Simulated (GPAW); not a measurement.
Wanted: an ASE script for a GPAW 26.7.0 run.

```
Task                : band structure
Functional          : LDA
Potentials or basis : the program's PAW data sets (release 1.2.1) made for this functional
Cutoff              : 800 eV
Basis               : pw
k mesh              : 7 × 7 × 5
Occupations         : fermi-dirac, width 0.05 eV
Spin                : collinear spin, ferromagnetic start
Starting moments    : [2.0, 0.0, 0.0] μB
Maxiter             : 150
Band path           : GMKGALHA,LM,KH
Band points         : 60
```

The structure of TmB2 lies in TmB2.xyz:

```xyz
3
Lattice="3.2573000000 0.0000000000 0.0000000000 -1.6286500000 2.8209045477 0.0000000000 0.0000000000 0.0000000000 3.7473000000" Properties=species:S:1:pos:R:3 pbc="T T T"
Tm     0.0000000000      0.0000000000      0.0000000000
B      1.6286500002      0.9403015158      1.8736500000
B     -0.0000000002      1.8806030319      1.8736500000
```

These files were run (other wordings do the same):

run.py

```python
from ase.dft.bandgap import bandgap
from ase.io import read, write
from ase.units import GPa
from gpaw import GPAW, PW

atoms = read('TmB2.xyz')
atoms.set_initial_magnetic_moments([2.0, 0.0, 0.0])

calc = GPAW(mode=PW(800),
            xc='LDA',
            kpts={'size': (7, 7, 5), 'gamma': True},
            occupations={'name': 'fermi-dirac', 'width': 0.05},
            nbands=30,
            convergence={'density': 1e-05, 'energy': 1e-05},
            maxiter=150,
            txt='gpaw.txt')
atoms.calc = calc
energy = atoms.get_potential_energy()
forces = atoms.get_forces()
stress = atoms.get_stress()
calc.write('gs.gpw')
write('result.traj', atoms)
print(f'Energy: {energy:.6f} eV')
print('Forces (eV/A):')
print(forces.round(4))
print('Stress (GPa):', (stress / GPa).round(3))
print('Moments:', calc.get_magnetic_moments().round(3))
print('Fermi level:', round(calc.get_fermi_level(), 4), 'eV')
print(f'Gap: {bandgap(calc)[0]:.4f} eV, direct: {bandgap(calc, direct=True)[0]:.4f} eV')

path = atoms.cell.bandpath('GMKGALHA,LM,KH', npoints=60, eps=1e-4)
bs_calc = calc.fixed_density(kpts=path, symmetry='off', nbands=43,
                             convergence={'bands': 'CBM+6.0', 'eigenstates': 1e-6}, txt='bands.txt')
bs = bs_calc.band_structure()
bs.write('bs.json')
print(f'Gap on the path: {bandgap(bs_calc)[0]:.4f} eV')
```

Potentials or basis: the program's PAW data sets (release 1.2.1) made for this functional, pw.

Launch:

```console
$ OMP_NUM_THREADS=1 python run.py
```

Results of the run:

```
Pressure                : -6.3 GPa
Band gap along the path : none (metal or under the smearing width)
Net moment              : 1.50 μB per cell
Site moments            : Tm +1.45; B +0.01 μB
```

Caveat: one-centre terms of the f shell are cut off; the magnetic or orbital state may not be the lowest; spin-orbit coupling is left out, which moves the levels of the heavy elements; without U or exact exchange the f levels are misplaced, which can close gaps and shift moments and volumes.

It took 2.9 min on 1 thread of Arm Neoverse V1 (shared host), peak memory 0.46 GiB.
